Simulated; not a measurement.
An 8-atom cell of OsSi (P2_13) from a materials database, relaxed with r2SCAN: space group P2_13 (No. 198), cubic; conventional cell a = 4.758 Å, 13.46 Å³ an atom. Around Si lie 7 Os at 2.37–2.77 Å; around Os lie 7 Si at 2.37–2.77 Å. The primitive cell holds 8 atoms in 107.70 Å³. Spin-unpolarised throughout; all numbers are computed.

Computed values: HSE06 (4×4×4) gives a least gap of 1.15 eV and a least direct gap of 1.20 eV. r2SCAN's ε∞ is 21.04.

Question: What is the density?

Answer: The cell holds 4 Si, 4 Os: M = 4×28.085 + 4×190.230 = 873.26 u in V = 107.70 Å³. ρ = 1.66054 × M/V = 1.66054 × 873.26/107.70 = 13.464 g/cm³, for the static r2SCAN lattice.

Question: At what wavelength does absorption set in by HSE06, excitons left aside?

Answer: λ = 1239.84 eV nm/E: 1078 nm for the least gap, where it needs phonons and is weak, and 1033 nm for direct transitions. That lies in the infrared.

Question: What refractive index and reflectivity at normal incidence follow, below the gap and above the phonons?

Answer: n = √21.04 = 4.587; R = ((n − 1)/(n + 1))² = (3.587/5.587)² = 41.2 % a face.

Spin-orbit coupling is left out, which matters wherever the heavy atoms make up the band edges.

The meshes of the hybrids are coarse, so their gaps aren't converged to the digits shown.

Time and hardware: 6 timed runs behind this (inputs of 8 atoms) took 5.5 to 85 s of wall time each (median 28 s), on 2 threads of AMD EPYC 7R13 (Zen 3), plus one NVIDIA H100 GPU for one of the runs. The hosts were shared with other jobs. The program was a development build.
